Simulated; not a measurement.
A plane-wave run on CsAsH₂O₄

The input, for the program (plane waves, PAW):

```yaml
crystal:
  lattice:
    - [0.0, 5.521263, 3.913568]
    - [0.0, -5.521263, 3.913568]
    - [5.726639, 0.0, -3.913568]
  atoms:
    - { symbol: As, position: [0.0, 0.0, 0.0] }
    - { symbol: As, position: [0.75, 0.25, 0.5] }
    - { symbol: Cs, position: [0.4877, 0.4877, 0.0] }
    - { symbol: Cs, position: [0.2377, 0.7377, 0.5] }
    - { symbol: H, position: [0.0057, 0.6463, 0.9194] }
    - { symbol: H, position: [0.7269, 0.0863, 0.0806] }
    - { symbol: H, position: [0.8363, 0.9769, 0.5806] }
    - { symbol: H, position: [0.3963, 0.2557, 0.4194] }
    - { symbol: O, position: [0.2167, 0.2729, 0.2388] }
    - { symbol: O, position: [0.0341, 0.9779, 0.7612] }
    - { symbol: O, position: [0.7279, 0.2841, 0.2612] }
    - { symbol: O, position: [0.0229, 0.4667, 0.7388] }
    - { symbol: O, position: [0.0244, 0.7852, 0.0554] }
    - { symbol: O, position: [0.7298, 0.969, 0.9446] }
    - { symbol: O, position: [0.719, 0.9798, 0.4446] }
    - { symbol: O, position: [0.5352, 0.2744, 0.5554] }
  symmetry: { tolerance: 0.0003 }
kpoints:
  mp_grid: { grid: [5, 5, 5], shift: [0, 0, 0] }
magnetization:
  spin_polarized: false
scf:
  occupations: { method: fermi_dirac }
  lower_state_search: "off"
  max_iter: 200
hamiltonian:
  pseudopotentials: { kind: paw }
  xc: pbe
basis:
  ecutwfc: 420
  fft_grid_basis: typed
output:
  forces: true
  stress: true
  eigenvalues: true
  populations: true
  elf: true
  write_potential: true
  volumetric_format: npy
  dos:
    e_range: [-12, 8]
    de: 0.05
    projected: { site_lists: { As: [As], Cs: [Cs], H: [H], O: [O] } }
checkpoint:
  read: saved_state
```

The run starts from an earlier solution of this cell. 

Output (shortened):

```
Free energy (F): -25658.2992 eV
Harris-Foulkes:  -25658.2992 eV  (|F-HF|=1.07e-7)
Internal energy: -25658.2992 eV  (E = F + TS)
E sigma→0 (E₀):  -25658.2992 eV
Fermi energy:    5.1287 eV
--- Per-component energies (eV) ---
  E_band       = -1004.8348
  E_kinetic    = 1955.6618
  E_local      = -10767.2582  (includes V_loc(G=0)·N_el)
  E_nonlocal   = -875.7415
  E_hartree    = 4891.6196
  E_xc         = -1132.6599
  E_vxc        = -1210.7929  (∫ρ·V_xc dr)
  E_paw        = -15086.3619  (= ΣΔE_a)
  E_vpaw       = 110.0436  (= ΣTr[D̂ρ^β])
  E_aug_tail   = 0.0153  (compensation charges beyond the density's cutoff)
  E_ewald      = -4643.5743
  E_smearing   =  0.0000  (= −TS)
--- Forces (eV/Å), atoms counted from 1 ---
  atom   1  As     0.0000     0.0000     4.6615
  atom   2  As     0.0000     0.0000     4.6615
  atom   3  Cs     0.0000     0.0000    -0.1366
  atom   4  Cs     0.0000     0.0000    -0.1366
  atom   5  H     -0.7164     0.6580     0.2337
  atom   6  H      0.7164    -0.6580     0.2337
  atom   7  H      0.7164     0.6580     0.2337
  atom   8  H     -0.7164    -0.6580     0.2337
  atom   9  O     -0.2735     0.2932    -0.7335
  atom  10  O      0.2735    -0.2932    -0.7335
  atom  11  O      0.2735     0.2932    -0.7335
  atom  12  O     -0.2735    -0.2932    -0.7335
  atom  13  O      1.1340     1.4280    -1.7626
  atom  14  O     -1.1340    -1.4280    -1.7626
  atom  15  O     -1.1340     1.4280    -1.7626
  atom  16  O      1.1340    -1.4280    -1.7626
--- Stress (GPa, compression-positive) ---
        1.8228       0.0000       0.0000
        0.0000       8.9698       0.0000
        0.0000       0.0000       4.2419
  P = ⅓ Tr σ = 5.0115 GPa (50.115 kbar)
--- Löwdin populations: 16 sites ---
  site symbol       q [e]
     0     As     13.0709
     1     As     13.0709
     2     Cs      8.1336
     3     Cs      8.1336
     4      H      0.6261
     5      H      0.6261
     6      H      0.6261
     7      H      0.6261
     8      O      6.8368
     9      O      6.8368
    10      O      6.8368
    11      O      6.8368
    12      O      6.7423
    13      O      6.7423
    14      O      6.7423
    15      O      6.7423
  spilling = 0.0077 (of n_electrons = 100.0000)
```

Origin: a database entry at a rescaled volume. Caveats: forces this large suggest misplaced atoms in the database entry; atoms or cell far from equilibrium.

Run time: the run behind this (16 atoms in its input) took 52 s of wall time on one thread (processor not recorded). The program was a development build.
